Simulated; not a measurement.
## Two runs on TiFe

The cell comes from COD entry 1522778, which wasn't checked; take it as a given geometry. The listed cell was then made from it by scaling, straining or moving an atom.

First run: DFT, PBE, all-electron PAW with datasets made for the crystal, scalar-relativistic.

Command: `dft run input.yaml --threads 1 --pin off --max-ram 3072MiB --backend cpu --events-out ev --progress --plain --runs-dir out` The run took 25 s on 1 thread of Arm Neoverse V1 (shared host), peak memory 0.7 GiB.

```yaml
crystal:
  lattice:
    - [2.9255495757, 0.0, 0.0]
    - [0.0, 2.9255495757, 0.0]
    - [0.0, 0.0, 2.9255495757]
  atoms:
    - { symbol: Ti, position: [0.5, 0.5, 0.5] }
    - { symbol: Fe, position: [0.0, 0.0, 0.0], spin: 3.0 }
magnetization:
  spin_polarized: true
kpoints:
  mp_grid: { grid: [11, 11, 11] }
scf:
  occupations: { method: fermi_dirac, width: 0.05 }
hamiltonian:
  xc: pbe
  pseudopotentials: { kind: all_electron, datasets: crystal }
output:
  forces: true
  stress: true
  eigenvalues: true
  efg: { contact_densities: true }
```

Result: converged; pressure 5.97 GPa; moment 0.00 μB; 11 SCF iterations.

The input is then changed:

```diff
@@ -7,4 +7,5 @@
     - { symbol: Ti, position: [0.5, 0.5, 0.5] }
     - { symbol: Fe, position: [0.0, 0.0, 0.0], spin: 3.0 }
+  symmetry: { detect: false }
 magnetization:
   spin_polarized: true
@@ -16,4 +17,5 @@
   xc: pbe
   pseudopotentials: { kind: all_electron, datasets: crystal }
+  hubbard: { sites: [{ species: Ti, l: d, u_eff: 4.0 }], double_counting: amf }
 output:
   forces: true
```

(1) Predict the outcome of the changed run.

## Answers

(1) It was refused before any iteration. The program says:
```
Error: 2 input errors — fix all and re-run
  2. hamiltonian.pseudopotentials.datasets: crystal with hamiltonian.hubbard without hamiltonian.hubbard.projectors: augmentation-sphere — beside datasets made for the crystal a Hubbard term projects on shells inside the augmentation spheres: set hamiltonian.hubbard.projectors: augmentation-sphere, with a U that was fitted under it, at the same cutoff radius
```
